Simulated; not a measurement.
**Property card for InPt3**

Theory: DFT PBE, scalar-relativistic, plane waves, PAW.

Settings: cutoff 420 eV, Γ-centred mesh 10×10×10 on the computed 4-atom cell, Gaussian smearing of 0.10 eV; no spin polarisation.

The structure is relaxed at this level of theory with its symmetry kept. Whether it is the stable form of this composition wasn't checked.

The structure is cubic, space group Pm-3m (No. 221). The conventional cell has a = 4.049 Å, b = 4.049 Å, c = 4.049 Å, α = 90.00°, β = 90.00°, γ = 90.00°. In (site symmetry m-3m) has 12 Pt at 2.86 Å as nearest neighbours. Pt (site symmetry 4/mmm) is surrounded by 4 In at 2.86 Å and 8 Pt at 2.86 Å.

```
Volume per atom                                                   : 16.60 Å³
Formation energy from the elements' standard states (uncorrected) : -0.352 eV/atom
Kohn–Sham band gap                                                : none (metal)
Density of states at the Fermi level                              : 3.64 states/eV per cell
Löwdin character within 0.5 eV of the Fermi level                 : Pt 5d 82 %, unprojected 4 %
Bader charges (e)                                                 : In (1 in the cell) 1.06, Pt (3 in the cell) -0.35
```

Spin-orbit coupling is left out, which matters for the bands of heavy elements.

Cost: 1 run of about 0.5 core-minutes, on Intel Xeon 6975P-C (Granite Rapids) (shared hosts).